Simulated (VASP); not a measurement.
# HoP (Fm-3m) in VASP: reference runs

How does HoP come out in PBE? The cell is run as given.

Program: VASP 6.6.1. These are calculated values, not measurements. Logs are shortened: lines on timing, memory, paths and dates and some standing lists are left out, and cuts for length are marked.

## 1. The crystal as given

It takes space group Fm-3m (No. 225, cubic). The conventional cell has a = 5.620 Å, b = 5.620 Å, c = 5.620 Å, α = 90.00°, β = 90.00°, γ = 90.00°. Ho (site symmetry m-3m) is surrounded by 6 P at 2.81 Å. P (site symmetry m-3m) has 6 Ho at 2.81 Å as nearest neighbours.

## 2. Single point, PBE, collinear spin, ferromagnetic start

INCAR reads:

```
PREC = Accurate
ENCUT = 520
EDIFF = 1E-7
ISMEAR = -1
SIGMA = 0.05
LREAL = False
LASPH = True
NELM = 100
ALGO = Normal
ISIF = 2
LWAVE = False
LCHARG = False
ISPIN = 2
MAGMOM = 4 0
LORBIT = 11
LMAXMIX = 6
GGA = PE
NBANDS = 24
```

KPOINTS reads:

```
Automatic mesh
0
Gamma
  8 8 8
```

POSCAR reads:

```
HoP
1.0
    0.0000000000      2.8100000000      2.8100000000
    2.8100000000      0.0000000000      2.8100000000
    2.8100000000      2.8100000000      0.0000000000
Ho P
1 1
Direct
    0.0000000000      0.0000000000      0.0000000000
    0.5000000000      0.5000000000      0.5000000000
```

Potentials or basis: VASP PAW PBE potentials, release 64 (Ho, P).

Run with:

```
$ cat potpaw_PBE.64/Ho/POTCAR potpaw_PBE.64/P/POTCAR > POTCAR
$ mpirun -np 1 vasp_std > vasp.out
```

OUTCAR:

```text
PREC = Accurate
   ENCUT = 520
   EDIFF = 1E-7
   ISMEAR = -1
   LREAL = False
   LASPH = True
   NELM = 100
   ISIF = 2
   ISPIN = 2
   LORBIT = 11
   GGA = PE

 ion  position               nearest neighbor table
   1  0.000  0.000  0.000-   2 2.81   2 2.81   2 2.81   2 2.81   2 2.81   2 2.81
   2  0.500  0.500  0.500-   1 2.81   1 2.81   1 2.81   1 2.81   1 2.81   1 2.81

  LATTYP: Found a face centered cubic cell.
 ALAT       =     5.6200000000

  Lattice vectors:

 A1 = (   0.0000000000,   2.8100000000,   2.8100000000)
 A2 = (   2.8100000000,   0.0000000000,   2.8100000000)
 A3 = (   2.8100000000,   2.8100000000,   0.0000000000)

Analysis of symmetry for initial positions (statically):
=====================================================================
 Subroutine PRICEL returns:
 Original cell was already a primitive cell.

 Routine SETGRP: Setting up the symmetry group for a
 face centered cubic supercell.

 Subroutine GETGRP returns: Found 48 space group operations
 (whereof 48 operations were pure point group operations)
 out of a pool of 48 trial point group operations.

The static configuration has the point symmetry O_h .

Analysis of symmetry for dynamics (positions and initial velocities):
=====================================================================
 Subroutine PRICEL returns:
 Original cell was already a primitive cell.

 Routine SETGRP: Setting up the symmetry group for a
 face centered cubic supercell.

 Subroutine GETGRP returns: Found 48 space group operations
 (whereof 48 operations were pure point group operations)
 out of a pool of 48 trial point group operations.

The dynamic configuration has the point symmetry O_h .

Analysis of structural, dynamic, and magnetic symmetry:
=====================================================================
 Subroutine PRICEL returns:
 Original cell was already a primitive cell.

 Routine SETGRP: Setting up the symmetry group for a
 face centered cubic supercell.

 Subroutine GETGRP returns: Found 48 space group operations
 (whereof 48 operations were pure point group operations)
 out of a pool of 48 trial point group operations.

The overall configuration has the point symmetry O_h .

 Subroutine INISYM returns: Found 48 space group operations
 (whereof 48 operations are pure point group operations),
 and found     1 'primitive' translations

----------------------------------------------------------------------------------------

                                     Primitive cell

  volume of cell :      44.3761

  direct lattice vectors                    reciprocal lattice vectors
     0.000000000  2.810000000  2.810000000    -0.177935943  0.177935943  0.177935943
     2.810000000  0.000000000  2.810000000     0.177935943 -0.177935943  0.177935943
     2.810000000  2.810000000  0.000000000     0.177935943  0.177935943 -0.177935943

  length of vectors
     3.973940110  3.973940110  3.973940110     0.308194094  0.308194094  0.308194094

  position of ions in fractional coordinates (direct lattice)
     0.000000000  0.000000000  0.000000000
     0.500000000  0.500000000  0.500000000

  ion indices of the primitive-cell ions
   primitive index   ion index
                 1           1
                 2           2

----------------------------------------------------------------------------------------

 KPOINTS: Automatic mesh

Automatic generation of k-mesh.
 Grid dimensions read from file:
 generate k-points for:    8    8    8

 Generating k-lattice:

  Cartesian coordinates                     Fractional coordinates (reciprocal lattice)
    -0.022241993  0.022241993  0.022241993     0.125000000  0.000000000  0.000000000
     0.022241993 -0.022241993  0.022241993     0.000000000  0.125000000  0.000000000
     0.022241993  0.022241993 -0.022241993     0.000000000  0.000000000  0.125000000

  Length of vectors
     0.038524262  0.038524262  0.038524262

  Shift w.r.t. Gamma in fractional coordinates (k-lattice)
     0.000000000  0.000000000  0.000000000

 Subroutine IBZKPT returns following result:
 ===========================================

 Found     29 irreducible k-points:

 Following reciprocal coordinates:
            Coordinates               Weight
  0.000000  0.000000  0.000000      1.000000
  0.125000  0.000000  0.000000      8.000000
  0.250000  0.000000  0.000000      8.000000
  0.375000  0.000000  0.000000      8.000000
  0.500000  0.000000  0.000000      4.000000
  0.125000  0.125000  0.000000      6.000000
[... 16 lines left out ...]
  0.500000  0.250000  0.125000     48.000000
 -0.375000  0.250000  0.125000     24.000000
 [... further k-points ...]
   k-points           NKPTS =     29   k-points in BZ     NKDIM =     29   number of bands    NBANDS=     24
   number of dos      NEDOS =    301   number of ions     NIONS =      2
   total plane-waves  NPLWV =  27000
   dimension x,y,z NGX =    30 NGY =   30 NGZ =   30
   dimension x,y,z NGXF=    60 NGYF=   60 NGZF=   60
   ions per type =               1   1
   NGX,Y,Z   is equivalent  to a cutoff of  12.55, 12.55, 12.55 a.u.
   NGXF,Y,Z  is equivalent  to a cutoff of  25.10, 25.10, 25.10 a.u.
 SYSTEM =  unknown system
   PREC   = accura    normal or accurate (medium, high low for compatibility)
   ISTART =      0    job   : 0-new  1-cont  2-samecut
   ICHARG =      2    charge: 1-file 2-atom 10-const
   ISPIN  =      2    spin polarized calculation?
   LNONCOLLINEAR =      F non collinear calculations
   LSORBIT =      F    spin-orbit coupling
   LASPH  =      T    aspherical Exc in radial PAW
   ENCUT  =  520.0 eV  38.22 Ry    6.18 a.u.   7.39  7.39  7.39*2*pi/ulx,y,z
   NELM   =    100;   NELMIN=  2; NELMDL= -5     # of ELM steps
   EDIFF  = 0.1E-06   stopping-criterion for ELM
   LREAL  =      F    real-space projection
   EDIFFG = 0.1E-05   stopping-criterion for IOM
   NSW    =      0    number of steps for IOM
   IBRION =     -1    ionic relax: 0-MD 1-quasi-New 2-CG
   NFREE  =      0    steps in history (QN), initial steepest desc. (CG)
   ISIF   =      2    stress and relaxation
   ISYM   =      2    0-nonsym 1-usesym 2-fastsym
   POTIM  = 0.5000    time-step for ionic-motion
   TEBEG  =    0.0;   TEEND  =   0.0 temperature during run
   PSTRESS=    0.0 pullay stress
   NELECT =      26.0000    total number of electrons
   NUPDOWN=      -1.0000    fix difference up-down
   EMIN   =  10.00;   EMAX   =-10.00  energy-range for DOS
   EFERMI =   0.00;   METHOD = LEGACY
   ISMEAR =    -1;   SIGMA  =   0.05  broadening in eV -4-tet -1-fermi 0-gaus
   EFERMI_NEDOS =   21; number of points for ismear=-14 and -15
   IALGO  =     38    algorithm
   IMIX   =      4    mixing-type and parameters
     AMIX     =   0.40;   BMIX     =  1.00
     AMIX_MAG =   1.60;   BMIX_MAG =  1.00
  volume/ion in A,a.u.               =      22.19       149.73
  Fermi-wavevector in a.u.,A,eV,Ry     =   1.369881  2.588700 25.532353  1.876575
  Thomas-Fermi vector in A             =   2.495717
   LORBIT       =     11    0 simple, 1 ext, 2 COOP (PROOUT), +10 PAW based schemes
   GGA     = PE    functional components
   LHFCALC =     F    Hartree Fock is set to
   AEXX    =    0.0000 exact exchange contribution
   IVDW    =     0    specifies the selected vdW correction
   LEPSILON=     F    determine dielectric tensor
   LRPA    =     F    only Hartree local field effects (RPA)
 spin polarized calculation
  energy-cutoff  :      520.00
  volume of cell :       44.38
 maximum number of plane-waves:      1243
 NGX is ok and might be reduce to    30
   NGX = 15   NGY = 15   NGZ = 15

 number of electron      26.0000000 magnetization       3.8793157

 Free energy of the ion-electron system (eV)
  ---------------------------------------------------
  ext. energy  EPLUGINS =         0.00000000
  ---------------------------------------------------
  free energy    TOTEN  =       -14.21114380 eV

  energy without entropy =      -14.02726453  energy(sigma->0) =      -14.11920417

 E-fermi :   3.7231     XC(G=0): -10.6013

 val. band max:        3.7226150503   @ k =  -0.3750   0.3750   0.1250
 cond. band min:       3.7242445470   @ k =   0.5000   0.3750   0.1250
 fundamental gap:      0.0016294967
 Fermi energy:         3.7231054772

 spin component 1

 k-point     1 :       0.0000    0.0000    0.0000
  band No.  band energies     occupation
      1     -44.0642      1.00000
      2     -18.8213      1.00000
      3     -18.8213      1.00000
      4     -18.8213      1.00000
      5      -6.6149      1.00000
      6       0.6016      1.00000
[... 16 lines left out ...]
     23      18.6945      0.00000
     24      18.6945      0.00000

 k-point     2 :       0.1250    0.0000    0.0000
  band No.  band energies     occupation
      1     -44.0627      1.00000
      2     -18.8631      1.00000
      3     -18.8253      1.00000
      4     -18.8253      1.00000
      5      -6.4056      1.00000
      6       0.5810      1.00000
[... 16 lines left out ...]
     23      17.0539      0.00000
     24      17.7228      0.00000

 k-point     3 :       0.2500    0.0000    0.0000
  band No.  band energies     occupation
      1     -44.0589      1.00000
      2     -18.9617      1.00000
      3     -18.8349      1.00000
      4     -18.8349      1.00000
      5      -5.8461      1.00000
      6       0.4874      1.00000
[... 16 lines left out ...]
     23      15.6126      0.00000
     24      15.6126      0.00000
[... 514 lines left out ...]
 k-point    23 :       0.5000    0.2500    0.1250
  band No.  band energies     occupation
      1     -44.0531      1.00000
      2     -19.0294      1.00000
      3     -18.9075      1.00000
      4     -18.8629      1.00000
      5      -5.1620      1.00000
      6       0.3266      1.00000
[... 16 lines left out ...]
     23      13.9077      0.00000
     24      15.7590      0.00000

 k-point    24 :      -0.3750    0.2500    0.1250
  band No.  band energies     occupation
      1     -44.0518      1.00000
      2     -19.0508      1.00000
      3     -18.9140      1.00000
      4     -18.8711      1.00000
      5      -4.9760      1.00000
      6       0.2130      1.00000
[... 16 lines left out ...]
     23      14.2248      0.00000
     24      14.5136      0.00000

 [... further k-points ...]

 spin component 2

 k-point     1 :       0.0000    0.0000    0.0000
  band No.  band energies     occupation
      1     -42.4467      1.00000
      2     -17.6765      1.00000
      3     -17.6765      1.00000
      4     -17.6765      1.00000
      5      -6.4988      1.00000
      6       3.1306      0.99999
[... 16 lines left out ...]
     23      19.0834      0.00000
     24      19.0834      0.00000

 k-point     2 :       0.1250    0.0000    0.0000
  band No.  band energies     occupation
      1     -42.4449      1.00000
      2     -17.7261      1.00000
      3     -17.6809      1.00000
      4     -17.6809      1.00000
      5      -6.2827      1.00000
      6       2.7625      1.00000
[... 16 lines left out ...]
     23      17.4016      0.00000
     24      18.0923      0.00000

 k-point     3 :       0.2500    0.0000    0.0000
  band No.  band energies     occupation
      1     -42.4404      1.00000
      2     -17.8426      1.00000
      3     -17.6917      1.00000
      4     -17.6917      1.00000
      5      -5.7074      1.00000
      6       1.5265      1.00000
[... 16 lines left out ...]
     23      15.9628      0.00000
     24      15.9628      0.00000
[... 514 lines left out ...]
 k-point    23 :       0.5000    0.2500    0.1250
  band No.  band energies     occupation
      1     -42.4335      1.00000
      2     -17.9211      1.00000
      3     -17.7761      1.00000
      4     -17.7240      1.00000
      5      -5.0230      1.00000
      6       0.6083      1.00000
[... 16 lines left out ...]
     23      14.1924      0.00000
     24      16.0769      0.00000

 k-point    24 :      -0.3750    0.2500    0.1250
  band No.  band energies     occupation
      1     -42.4320      1.00000
      2     -17.9459      1.00000
      3     -17.7836      1.00000
      4     -17.7336      1.00000
      5      -4.8374      1.00000
      6       0.4130      1.00000
[... 16 lines left out ...]
     23      14.6115      0.00000
     24      14.8612      0.00000

 [... further k-points ...]
[... 5 lines left out ...]
  --------------------------------------------------------------------------------------
  -------------------------------------------------------------------------------------
  Total        0.3132354      0.3132354      0.3132354      0.0000000     -0.0000000      0.0000000
  in kB       11.3092142     11.3092142     11.3092142      0.0000000     -0.0000000      0.0000000
  external PRESSURE =      11.3092142 kB  Pullay stress =       0.0000000 kB

 VOLUME and BASIS-vectors are now :
 -----------------------------------------------------------------------------
  energy-cutoff  :      520.00
  volume of cell :       44.38
      direct lattice vectors                 reciprocal lattice vectors
     0.000000000  2.810000000  2.810000000    -0.177935943  0.177935943  0.177935943
     2.810000000  0.000000000  2.810000000     0.177935943 -0.177935943  0.177935943
     2.810000000  2.810000000  0.000000000     0.177935943  0.177935943 -0.177935943

 POSITION                                       TOTAL-FORCE (eV/Angst)
 -----------------------------------------------------------------------------------
      0.00000      0.00000      0.00000         0.000000      0.000000      0.000000
      2.81000      2.81000      2.81000         0.000000      0.000000     -0.000000
 -----------------------------------------------------------------------------------
    total drift:                               -0.000000      0.000000      0.000000

  FREE ENERGIE OF THE ION-ELECTRON SYSTEM (eV)
  ---------------------------------------------------
  free  energy   TOTEN  =       -14.2111438039 eV

  energy  without entropy=      -14.0272645277  energy(sigma->0) =      -14.11920417

 total charge

# of ion       s       p       d       f       tot
--------------------------------------------------
    1        2.063   5.760   0.491  10.156  18.469
    2        1.034   1.539   0.000   0.000   2.573
--------------------------------------------------
tot          3.097   7.299   0.491  10.156  21.042

 magnetization (x)

# of ion       s       p       d       f       tot
--------------------------------------------------
    1        0.002  -0.025   0.040   3.687   3.705
    2        0.000   0.040   0.000   0.000   0.040
--------------------------------------------------
tot          0.002   0.015   0.040   3.687   3.745
```

It took 9.6 min on 1 thread of Intel Xeon Platinum 8375C at 2.90GHz (Ice Lake), shared host; peak memory 0.23 GiB.

Results:

```
Free energy                                           : -14.2111 eV
Pressure                                              : 1.1 GPa
Band gap on the k mesh                                : none (metal or under the smearing width)
Net moment                                            : 3.88 μB per cell
Site moments                                          : Ho +3.71; P +0.04 μB
Valence electrons inside the program's atomic spheres : Ho 18.47; P 2.57
```

Caveat: the magnetic or orbital state may not be the lowest; spin-orbit coupling is left out, which moves the levels of the heavy elements; without U or exact exchange the f levels are misplaced, which can shift volumes. The state reached can hang on the start; a lower one may exist.
